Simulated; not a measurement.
SrPb:

```
CELL_PARAMETERS angstrom
2.50900 -6.11500 0.00000
2.50900 6.11500 0.00000
0.00000 0.00000 4.64800
ATOMIC_POSITIONS crystal
Pb 0.42200 0.57800 0.25000
Pb 0.57800 0.42200 0.75000
Sr 0.13200 0.86800 0.25000
Sr 0.86800 0.13200 0.75000
```

Base run:

```yaml
Program: an electronic-structure code
Functional: PBEsol
Potentials_or_basis: all-electron LAPW, scalar-relativistic
Cutoff: 209 eV
Density_cutoff: 837 eV
Basis_error_allowed: 0.002 eV/atom
k_mesh: 6 × 6 × 6
Occupations: fermi-dirac, width 0.05 eV
Spin: no spin polarisation
```

Its results: pressure 0.3 GPa; largest force 0.614 eV/Å.

**Question.** The run is repeated on the same cell with these changes: functional from PBEsol to LDA. What comes out?

**Answer.** Pressure -1.1 GPa; largest force 0.535 eV/Å.

LDA binds more tightly than PBEsol, so the same cell stands under less pressure.

Not every run made on this cell is shown here.

Time and hardware: of two timed runs behind this (inputs of 4 atoms), the shorter needed 3 min of wall time and the longer 3.2 min, on 2 threads of Intel Xeon at 2.5 GHz (Skylake/Cascade Lake). The hosts were shared, and the program was a development build.
